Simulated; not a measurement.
Structures of ZnSiP₂: which is lowest?

Plane-wave DFT with scalar-relativistic PAW potentials, cutoff 420 eV, Γ-centred meshes chosen by cell and gap, Gaussian smearing with energies taken to zero width. Every cell was relaxed (cell and atoms) in a run of its own, within the symmetry of its start. Functional: PBE.

Relaxed structures (starts from databases or built by putting these elements on another compound's sites):
A. R3m, 4 atoms in the computed cell, a = 3.823 Å, c = 20.211 Å; sites (symmetry × multiplicity) Zn 3m × 3, Si 3m × 3, P 3m × 3 + 3m × 3; start: built
B. I-42d, 8 atoms in the computed cell, a = 5.418 Å, c = 10.538 Å; sites (symmetry × multiplicity) Zn -4.. × 4, Si -4.. × 4, P .2. × 8; start: database
C. C2/c, 8 atoms in the computed cell, a = 7.483 Å, b = 7.761 Å, c = 5.831 Å, β = 125.1°; sites (symmetry × multiplicity) Zn 2 × 4, Si 2 × 4, P 1 × 8; start: built

Problem. Rank them by energy. Could pressure change the order?

Solution.
| structure | group | E − E(lowest) (meV/atom) | V (Å³/atom) | gap on mesh (eV) |
| --- | --- | --- | --- | --- |
| B | I-42d | 0.0 | 19.33 | 1.36 |
| A | R3m | 262 | 21.32 | 0.00 |
| C | C2/c | 368 | 17.31 | 0.00 |

B is lowest, 262 meV/atom under A. C is denser by 2.02 Å³/atom, so pressure favours it: ΔE/ΔV, with ΔE in eV and 1 eV/Å³ = 160.2 GPa, gives about 29 GPa for equal enthalpy if both cells were rigid; at such pressures compression changes ΔV much, so this is a scale only. Other structures may lie lower than all of these, and vibrations aren't counted.

Timing: 3 timed runs behind this (PBE cell relaxation; inputs of 4 to 8 atoms) took 43 s to 6.4 min of wall time each, on 1 to 2 threads of Arm Neoverse V1 or Intel Xeon Platinum 8488C (Sapphire Rapids). Launch command of the longest: `dft run input.yaml --threads 1 --pin off --max-ram 2560MiB --backend cpu --events-out ev --progress --plain --runs-dir out`. The hosts were shared with other jobs. The program was a development build.
